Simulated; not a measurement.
**What DFT gives for SbRh**

```
CELL_PARAMETERS angstrom
6.35231 0.00000 0.00000
0.00000 5.97015 0.00000
0.00000 0.00000 3.88782
ATOMIC_POSITIONS crystal
Rh 0.19200 0.01000 0.25000
Rh 0.80800 0.99000 0.75000
Rh 0.69200 0.49000 0.75000
Rh 0.30800 0.51000 0.25000
Sb 0.59000 0.19500 0.25000
Sb 0.41000 0.80500 0.75000
Sb 0.09000 0.30500 0.75000
Sb 0.91000 0.69500 0.25000
```

Method: PBE, no spin polarisation; PAW, plane waves to 420 eV, 6×6×9 Γ-centred mesh, fermi-dirac occupations (width 0.0995 eV), atoms fixed.

Question: What does the stress say?

Answer: The pressure is 4.6 GPa (compression positive), so with the atoms held at these fractions the cell would first expand.

Question: What is the formation energy?

Answer: -0.46 eV an atom against the elements' usual phases (free molecules for gases, crystals otherwise, with no correction for O₂ or N₂), so it is bound against them; other compounds may still compete. Relaxing would lower it.

Question: Metal or insulator?

Answer: It is a metal, with about 3 states/eV a cell as the mean within 0.25 eV of the Fermi level, mostly Rh d (61 %) and Sb p (26 %).

Question: Describe some of the short contacts.

Answer: Rh–Sb at 2.60 Å: least valence density 0.46 e/Å³ and ELF 0.38 there. Both are smooth PAW fields, read partly inside the augmentation spheres.

Question: Which atom feels the largest force, and which way?

Answer: The largest is on Sb5 (and as large on other atoms): 0.16 eV/Å, components (0.14, -0.08, 0.00). It makes 162° with the line to a nearest neighbour, Rh4 at 2.60 Å, pointing away from it.

Origin: a database entry at a rescaled volume.

The run behind this (8 atoms in its input) took 2.3 min of wall time on one thread (processor not recorded). The program was a development build.
